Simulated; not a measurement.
GeSe:

```
CELL_PARAMETERS angstrom
10.79000 0.00000 0.00000
0.00000 3.82000 0.00000
0.00000 0.00000 4.38000
ATOMIC_POSITIONS crystal
Se 0.14800 0.25000 0.50300
Se 0.64800 0.25000 0.99700
Se 0.35200 0.75000 0.00300
Se 0.85200 0.75000 0.49700
Ge 0.87900 0.25000 0.10600
Ge 0.37900 0.25000 0.39400
Ge 0.62100 0.75000 0.60600
Ge 0.12100 0.75000 0.89400
```

Program: an electronic-structure code. Alike in all runs: task band structure; potentials or basis built-in PAW; no spin polarisation; cell as given; k mesh 3 × 7 × 6; smearing fermi-dirac 0.05 eV.

Question: Order these runs on this cell by their pressure, lowest first.
A. level BLYP; cutoff (eV) 420
B. level LDA; cutoff (eV) 420
C. level r2SCAN; cutoff (eV) 500
D. level PBEsol; cutoff (eV) 420

Answer: B (-1.7 GPa), D (-0.1 GPa), C (1.9 GPa), A (8.0 GPa).

Caveats: the PAW data sets come from PBE, with cores solved anew for the run's functional, which leaves a small shift of forces and pressure.

Cost: 4 timed runs behind this (inputs of 8 atoms) took 18 to 43 s of wall time each, on 4 threads of Intel Xeon at 2.7 GHz. Of these: BLYP band structure, 18 s; r2SCAN band structure, 43 s. Each time covers all that its run computed. The hosts were shared with other jobs. The program was a development build.
